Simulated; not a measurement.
The system is AlBW.

```
Al B W
1.0
     1.60080   -6.95295    0.00000
     1.60080    6.95295    0.00000
     0.00000    0.00000    3.10200
Al B W
2 2 2
Direct
  0.69731 0.30326 0.24143
  0.30022 0.70046 0.75080
  0.54296 0.46964 0.25695
  0.46237 0.53641 0.75409
  0.07641 0.89570 0.76144
  0.92074 0.09454 0.23528
```

| Property | Result |
| --- | --- |
| Program | unnamed code |
| Task | relaxation of cell and atoms |
| Functional | BLYP |
| Dispersion | D3(BJ) |
| Potentials or basis | built-in PAW |
| Cutoff | 420 eV (not typed: the program's choice for these potentials) |
| k mesh | 9 × 9 × 9 |
| Occupations | fermi-dirac, width 0.05 eV |
| Spin | no spin polarisation |

At the start: volume 11.51 Å³/atom.

**Question.** Where does the relaxation end?

**Answer.** It ends after 7 steps and the volume is 11.27 Å³/atom (-2.1 %); space group Cmcm (No. 63, to 0.05 Å).

The path:
| step | energy change (eV) | largest force (eV/Å) | volume (Å³) |
| --- | --- | --- | --- |
| 1 | 0.0000 | 1.7014 | 69.05 |
| 2 | -0.0904 | 1.3320 | 66.80 |
| 3 | -0.1749 | 0.2961 | 67.59 |
| 4 | -0.1826 | 0.0518 | 67.61 |
| 5 | -0.1826 | 0.0225 | 67.68 |
| 6 | -0.1829 | 0.0032 | 67.64 |
| 7 | -0.1818 | 0.0033 | 67.64 |

Final structure:
```xyz
6
Lattice="1.6021 -6.8626 -0.0001 1.6025 6.8627 0.0001 0.0000 0.0000 3.0755" Properties=species:S:1:pos:R:3 pbc="T T T"
Al    1.6023   -2.7631    0.7688
Al    1.6023    2.7632    2.3067
B     1.6025   -0.4729    0.7689
B     1.6021    0.4732    2.3067
W     1.6023    5.5960    2.3067
W     1.6021   -5.5959    0.7689
```

Caveat: the plane-wave basis is chosen anew once the cell has moved, so the energies of steps on either side of that aren't comparable; pairwise dispersion overbinds metals, which lowers pressure and volume; the PAW data sets come from PBE, with cores solved anew for the run's functional, which leaves a small shift of forces and pressure.

The BLYP+D3(BJ) cell relaxation behind this (6 atoms in its input) took 2.8 min on 2 threads of AMD EPYC 7R43 (Zen 3), with a peak memory of 0.84 GiB. Command: `dft run input.yaml --threads 2 --pin off --max-ram 5632MiB --backend cpu --events-out ev --progress --plain --runs-dir out`. The host was shared, and the program was a development build.
